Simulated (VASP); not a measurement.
# YbH3 (Fm-3m) in VASP: reference runs

Reference runs on YbH3: the cell as given and a disturbed copy.

Everything below comes from runs of VASP 6.6.1. Logs are shortened: lines on timing, memory, paths and dates and some standing lists are left out, and cuts for length are marked.

### 1 The structure

It takes space group Fm-3m (No. 225, cubic). The conventional cell has a = 5.210 Å, b = 5.210 Å, c = 5.210 Å, α = 90.00°, β = 90.00°, γ = 90.00°. Yb (site symmetry m-3m) is surrounded by 8 H at 2.26 Å. Around H (site symmetry m-3m) lie 8 H at 2.26 Å. H (site symmetry -43m) has 4 Yb at 2.26 Å and 4 H at 2.26 Å as nearest neighbours.

The cell comes from a database or a generator and needn't be the stable form of this composition.

### 2 Single point, PBE, collinear spin, ferromagnetic start

The input, INCAR:

```
PREC = Accurate
ENCUT = 520
EDIFF = 1E-7
ISMEAR = -1
SIGMA = 0.05
LREAL = False
LASPH = True
NELM = 100
ALGO = Normal
ISIF = 2
LWAVE = False
LCHARG = True
ISPIN = 2
MAGMOM = 1 0 0 0
LORBIT = 11
LMAXMIX = 6
GGA = PE
LELF = True
LVHAR = True
NBANDS = 26
```

The input, KPOINTS:

```
regular mesh
0
Gamma
  9 9 9
```

The input, POSCAR:

```
YbH3
1.0
    0.0000000000      2.6049710000      2.6049710000
    2.6049710000      0.0000000000      2.6049710000
    2.6049710000      2.6049710000      0.0000000000
Yb H
1 3
Direct
    0.0000000000      0.0000000000      0.0000000000
    0.5000000000      0.5000000000      0.5000000000
    0.2500000000      0.2500000000      0.2500000000
    0.7500000000      0.7500000000      0.7500000000
```

Potentials or basis: VASP PAW PBE potentials, release 64 (Yb, H).

On the command line:

```
$ cat potpaw_PBE.64/Yb/POTCAR potpaw_PBE.64/H/POTCAR > POTCAR
$ mpirun -np 1 vasp_std > vasp.out
```

OUTCAR:

```text
PREC = Accurate
   ENCUT = 520
   EDIFF = 1E-7
   ISMEAR = -1
   LREAL = False
   LASPH = True
   NELM = 100
   ISIF = 2
   ISPIN = 2
   LORBIT = 11
   GGA = PE

 ion  position               nearest neighbor table
   1  0.000  0.000  0.000-   4 2.26   4 2.26   4 2.26   3 2.26   4 2.26   3 2.26   3 2.26   3 2.26

   2  0.500  0.500  0.500-
   3  0.250  0.250  0.250-   1 2.26   1 2.26   1 2.26   1 2.26
   4  0.750  0.750  0.750-   1 2.26   1 2.26   1 2.26   1 2.26

  LATTYP: Found a face centered cubic cell.
 ALAT       =     5.2099420000

  Lattice vectors:

 A1 = (   0.0000000000,   2.6049710000,   2.6049710000)
 A2 = (   2.6049710000,   0.0000000000,   2.6049710000)
 A3 = (   2.6049710000,   2.6049710000,   0.0000000000)

Analysis of symmetry for initial positions (statically):
=====================================================================
 Subroutine PRICEL returns:
 Original cell was already a primitive cell.

 Routine SETGRP: Setting up the symmetry group for a
 face centered cubic supercell.

 Subroutine GETGRP returns: Found 48 space group operations
 (whereof 48 operations were pure point group operations)
 out of a pool of 48 trial point group operations.

The static configuration has the point symmetry O_h .

Analysis of symmetry for dynamics (positions and initial velocities):
=====================================================================
 Subroutine PRICEL returns:
 Original cell was already a primitive cell.

 Routine SETGRP: Setting up the symmetry group for a
 face centered cubic supercell.

 Subroutine GETGRP returns: Found 48 space group operations
 (whereof 48 operations were pure point group operations)
 out of a pool of 48 trial point group operations.

The dynamic configuration has the point symmetry O_h .

Analysis of structural, dynamic, and magnetic symmetry:
=====================================================================
 Subroutine PRICEL returns:
 Original cell was already a primitive cell.

 Routine SETGRP: Setting up the symmetry group for a
 face centered cubic supercell.

 Subroutine GETGRP returns: Found 48 space group operations
 (whereof 48 operations were pure point group operations)
 out of a pool of 48 trial point group operations.

The overall configuration has the point symmetry O_h .

 Subroutine INISYM returns: Found 48 space group operations
 (whereof 48 operations are pure point group operations),
 and found     1 'primitive' translations

----------------------------------------------------------------------------------------

                                     Primitive cell

  volume of cell :      35.3540

  direct lattice vectors                    reciprocal lattice vectors
     0.000000000  2.604971000  2.604971000    -0.191940716  0.191940716  0.191940716
     2.604971000  0.000000000  2.604971000     0.191940716 -0.191940716  0.191940716
     2.604971000  2.604971000  0.000000000     0.191940716  0.191940716 -0.191940716

  length of vectors
     3.683985318  3.683985318  3.683985318     0.332451073  0.332451073  0.332451073

  position of ions in fractional coordinates (direct lattice)
     0.000000000  0.000000000  0.000000000
     0.500000000  0.500000000  0.500000000
     0.250000000  0.250000000  0.250000000
     0.750000000  0.750000000  0.750000000

  ion indices of the primitive-cell ions
   primitive index   ion index
                 1           1
                 2           2
                 3           3
                 4           4

----------------------------------------------------------------------------------------

 KPOINTS: regular mesh

Automatic generation of k-mesh.
 Grid dimensions read from file:
 generate k-points for:    9    9    9

 Generating k-lattice:

  Cartesian coordinates                     Fractional coordinates (reciprocal lattice)
    -0.021326746  0.021326746  0.021326746     0.111111111  0.000000000  0.000000000
     0.021326746 -0.021326746  0.021326746     0.000000000  0.111111111  0.000000000
     0.021326746  0.021326746 -0.021326746     0.000000000  0.000000000  0.111111111

  Length of vectors
     0.036939008  0.036939008  0.036939008

  Shift w.r.t. Gamma in fractional coordinates (k-lattice)
     0.000000000  0.000000000  0.000000000

 Subroutine IBZKPT returns following result:
 ===========================================

 Found     35 irreducible k-points:

 Following reciprocal coordinates:
            Coordinates               Weight
  0.000000  0.000000  0.000000      1.000000
  0.111111  0.000000  0.000000      8.000000
  0.222222  0.000000  0.000000      8.000000
  0.333333  0.000000  0.000000      8.000000
  0.444444  0.000000  0.000000      8.000000
  0.111111  0.111111  0.000000      6.000000
[... 16 lines left out ...]
 -0.333333  0.333333  0.000000     12.000000
  0.444444  0.444444  0.000000      6.000000
 [... further k-points ...]
   k-points           NKPTS =     35   k-points in BZ     NKDIM =     35   number of bands    NBANDS=     26
   number of dos      NEDOS =    301   number of ions     NIONS =      4
   total plane-waves  NPLWV =  21952
   dimension x,y,z NGX =    28 NGY =   28 NGZ =   28
   dimension x,y,z NGXF=    56 NGYF=   56 NGZF=   56
   ions per type =               1   3
   NGX,Y,Z   is equivalent  to a cutoff of  12.64, 12.64, 12.64 a.u.
   NGXF,Y,Z  is equivalent  to a cutoff of  25.27, 25.27, 25.27 a.u.
 SYSTEM =  unknown system
   PREC   = accura    normal or accurate (medium, high low for compatibility)
   ISTART =      0    job   : 0-new  1-cont  2-samecut
   ICHARG =      2    charge: 1-file 2-atom 10-const
   ISPIN  =      2    spin polarized calculation?
   LNONCOLLINEAR =      F non collinear calculations
   LSORBIT =      F    spin-orbit coupling
   LASPH  =      T    aspherical Exc in radial PAW
   ENCUT  =  520.0 eV  38.22 Ry    6.18 a.u.   6.85  6.85  6.85*2*pi/ulx,y,z
   NELM   =    100;   NELMIN=  2; NELMDL= -5     # of ELM steps
   EDIFF  = 0.1E-06   stopping-criterion for ELM
   LREAL  =      F    real-space projection
   EDIFFG = 0.1E-05   stopping-criterion for IOM
   NSW    =      0    number of steps for IOM
   IBRION =     -1    ionic relax: 0-MD 1-quasi-New 2-CG
   NFREE  =      0    steps in history (QN), initial steepest desc. (CG)
   ISIF   =      2    stress and relaxation
   ISYM   =      2    0-nonsym 1-usesym 2-fastsym
   POTIM  = 0.5000    time-step for ionic-motion
   TEBEG  =    0.0;   TEEND  =   0.0 temperature during run
   PSTRESS=    0.0 pullay stress
   NELECT =      27.0000    total number of electrons
   NUPDOWN=      -1.0000    fix difference up-down
   EMIN   =  10.00;   EMAX   =-10.00  energy-range for DOS
   EFERMI =   0.00;   METHOD = LEGACY
   ISMEAR =    -1;   SIGMA  =   0.05  broadening in eV -4-tet -1-fermi 0-gaus
   EFERMI_NEDOS =   21; number of points for ismear=-14 and -15
   IALGO  =     38    algorithm
   IMIX   =      4    mixing-type and parameters
     AMIX     =   0.40;   BMIX     =  1.00
     AMIX_MAG =   1.60;   BMIX_MAG =  1.00
  volume/ion in A,a.u.               =       8.84        59.65
  Fermi-wavevector in a.u.,A,eV,Ry     =   1.496407  2.827800 30.466645  2.239235
  Thomas-Fermi vector in A             =   2.608428
   LORBIT       =     11    0 simple, 1 ext, 2 COOP (PROOUT), +10 PAW based schemes
   GGA     = PE    functional components
   LHFCALC =     F    Hartree Fock is set to
   AEXX    =    0.0000 exact exchange contribution
   IVDW    =     0    specifies the selected vdW correction
   LEPSILON=     F    determine dielectric tensor
   LRPA    =     F    only Hartree local field effects (RPA)
 spin polarized calculation
  energy-cutoff  :      520.00
  volume of cell :       35.35
 maximum number of plane-waves:       963
   NGX = 13   NGY = 13   NGZ = 13

 number of electron      27.0000013 magnetization       0.1773282

 Free energy of the ion-electron system (eV)
  ---------------------------------------------------
  ext. energy  EPLUGINS =         0.00000000
  ---------------------------------------------------
  free energy    TOTEN  =       -15.23849014 eV

  energy without entropy =      -15.21418293  energy(sigma->0) =      -15.22633653

 E-fermi :   1.3861     XC(G=0): -10.8790

 val. band max:        1.3635566257   @ k =   0.4444   0.2222   0.0000
 cond. band min:       1.4028700064   @ k =  -0.4444   0.2222   0.1111
 fundamental gap:      0.0393133807
 Fermi energy:         1.3861120711

 spin component 1

 k-point     1 :       0.0000    0.0000    0.0000
  band No.  band energies     occupation
      1     -49.7483      1.00000
      2     -21.7617      1.00000
      3     -21.7617      1.00000
      4     -21.7617      1.00000
      5      -7.0727      1.00000
      6      -0.0782      1.00000
[... 661 lines left out ...]
     24      20.7791      0.00000
     25      21.6663      0.00000

 [... further k-points ...]

 spin component 2

 k-point     1 :       0.0000    0.0000    0.0000
  band No.  band energies     occupation
      1     -49.6779      1.00000
      2     -21.7120      1.00000
      3     -21.7120      1.00000
      4     -21.7120      1.00000
      5      -7.0605      1.00000
      6       0.0407      1.00000
[... 661 lines left out ...]
     24      20.7947      0.00000
     25      21.6788      0.00000

 [... further k-points ...]

 [bands above 25 left out]

------------------------ aborting loop because EDIFF is reached ----------------------------------------

  FORCE on cell =-STRESS in cart. coord.  units (eV):
  Direction    XX          YY          ZZ          XY          YZ          ZX
  --------------------------------------------------------------------------------------
  -------------------------------------------------------------------------------------
  Total       -1.1934053     -1.1934053     -1.1934053      0.0000000      0.0000000      0.0000000
  in kB      -54.0828852    -54.0828852    -54.0828852      0.0000000      0.0000000      0.0000000
  external PRESSURE =     -54.0828852 kB  Pullay stress =       0.0000000 kB

 VOLUME and BASIS-vectors are now :
 -----------------------------------------------------------------------------
  energy-cutoff  :      520.00
  volume of cell :       35.35
      direct lattice vectors                 reciprocal lattice vectors
     0.000000000  2.604971000  2.604971000    -0.191940716  0.191940716  0.191940716
     2.604971000  0.000000000  2.604971000     0.191940716 -0.191940716  0.191940716
     2.604971000  2.604971000  0.000000000     0.191940716  0.191940716 -0.191940716

 POSITION                                       TOTAL-FORCE (eV/Angst)
 -----------------------------------------------------------------------------------
      0.00000      0.00000      0.00000        -0.000000     -0.000000      0.000000
      2.60497      2.60497      2.60497        -0.000000     -0.000000      0.000000
      1.30249      1.30249      1.30249        -0.000000     -0.000000     -0.000000
      3.90746      3.90746      3.90746         0.000000      0.000000      0.000000
 -----------------------------------------------------------------------------------
    total drift:                               -0.000000     -0.000000     -0.000000

  FREE ENERGIE OF THE ION-ELECTRON SYSTEM (eV)
  ---------------------------------------------------
  free  energy   TOTEN  =       -15.2384901439 eV

  energy  without entropy=      -15.2141829257  energy(sigma->0) =      -15.22633653

 total charge

# of ion       s       p       d       f       tot
--------------------------------------------------
    1        2.108   6.046   0.474  13.422  22.050
    2        0.456   0.006   0.000   0.000   0.461
    3        0.542   0.006   0.000   0.000   0.548
    4        0.542   0.006   0.000   0.000   0.548
--------------------------------------------------
tot          3.649   6.063   0.474  13.422  23.608

 magnetization (x)

# of ion       s       p       d       f       tot
--------------------------------------------------
    1        0.000  -0.002   0.005   0.161   0.164
    2        0.001   0.000   0.000   0.000   0.001
    3        0.001   0.000   0.000   0.000   0.001
    4        0.001   0.000   0.000   0.000   0.001
--------------------------------------------------
tot          0.003  -0.001   0.005   0.161   0.168
```

Wall time 1.8 min (1 thread of Intel Xeon Platinum 8488C (Sapphire Rapids), shared host); peak memory 0.21 GiB.

What came out:

| Quantity | Value |
| --- | --- |
| Free energy | -15.2385 eV |
| Pressure | -5.4 GPa |
| Band gap on the k mesh | none (metal or under the smearing width) |
| Net moment | 0.18 μB per cell |
| Site moments | Yb +0.16; H +0.00 μB |
| Valence electrons inside the program's atomic spheres | Yb 22.05; H 0.46, 0.55 |

Caveat: spin-orbit coupling is left out, which moves the levels of the heavy elements; without U or exact exchange the f levels are misplaced, which can close gaps and shift moments and volumes.

### 3 Single point, PBE, collinear spin, ferromagnetic start (atoms moved at random, drawn with an rms of 0.05 Å)

The input, INCAR:

```
SYSTEM = YbH3
PREC = Accurate
ENCUT = 520
EDIFF = 1E-7
ISMEAR = -1
SIGMA = 0.05
LREAL = .False.
LASPH = .True.
NELM = 150
ALGO = Normal
ISIF = 2
LWAVE = .False.
LCHARG = .False.
ISPIN = 2
MAGMOM = 1 0 0 0
LORBIT = 11
LMAXMIX = 6
GGA = PE
NBANDS = 26
```

The input, KPOINTS:

```
regular mesh
0
Gamma
  9 9 9
  0 0 0
```

The input, POSCAR:

```
YbH3
1.0
    0.0000000000      2.6049710000      2.6049710000
    2.6049710000      0.0000000000      2.6049710000
    2.6049710000      2.6049710000      0.0000000000
Yb H
1 3
Direct
    0.0113840000      0.0082340000     -0.0130260000
    0.5123770000      0.4794550000      0.4931680000
    0.2373210000      0.2554420000      0.2501730000
    0.7544660000      0.7375710000      0.7523790000
```

Potentials or basis: VASP PAW PBE potentials, release 64 (Yb, H).

On the command line:

```
$ cat potpaw_PBE.64/Yb/POTCAR potpaw_PBE.64/H/POTCAR > POTCAR
$ mpirun -np 1 vasp_std > vasp.out
```

Wall time 19 min (1 thread of Intel Xeon Platinum 8559C (Emerald Rapids), shared host); peak memory 0.62 GiB.

Results (log left out):

```yaml
Free_energy: -15.2198 eV
Pressure: -5.3 GPa
Largest_force: 0.344 eV/Å
Band_gap_on_the_k_mesh: none (metal or under the smearing width)
Net_moment: 0.17 μB per cell
Site_moments: Yb +0.16; H +0.00 μB
Valence_electrons_inside_the_program's_atomic_spheres: Yb 22.05; H 0.46, 0.55
```

Forces in eV/Å, atoms in the order of the input:
```
Yb   0.011  0.004 -0.344
H    0.065 -0.021 -0.004
H   -0.116  0.103  0.167
H    0.040 -0.086  0.181
```

Stress tensor (GPa, compression positive):
```
-5.31 -0.04  0.38
-0.04 -5.35 -0.28
 0.38 -0.28 -5.29
```

Levels at points of the mesh, in eV from the Fermi level:
Spin up:
| k point | band 12 | band 13 | band 14 | band 15 | band 16 | band 17 |
| --- | --- | --- | --- | --- | --- | --- |
| (0.00, 0.00, 0.00) | -0.39 | 1.15 | 2.55 | 3.20 | 3.23 | 3.28 |
Spin down:
```
           k point  band 11  band 12  band 13  band 14  band 15  band 16  band 17  band 18
(0.00, 0.00, 0.00)    -0.31    -0.30     1.25     2.56     3.21     3.24     3.30     5.88
```

Caveat: spin-orbit coupling is left out, which moves the levels of the heavy elements; without U or exact exchange the f levels are misplaced, which can close gaps and shift moments and volumes.
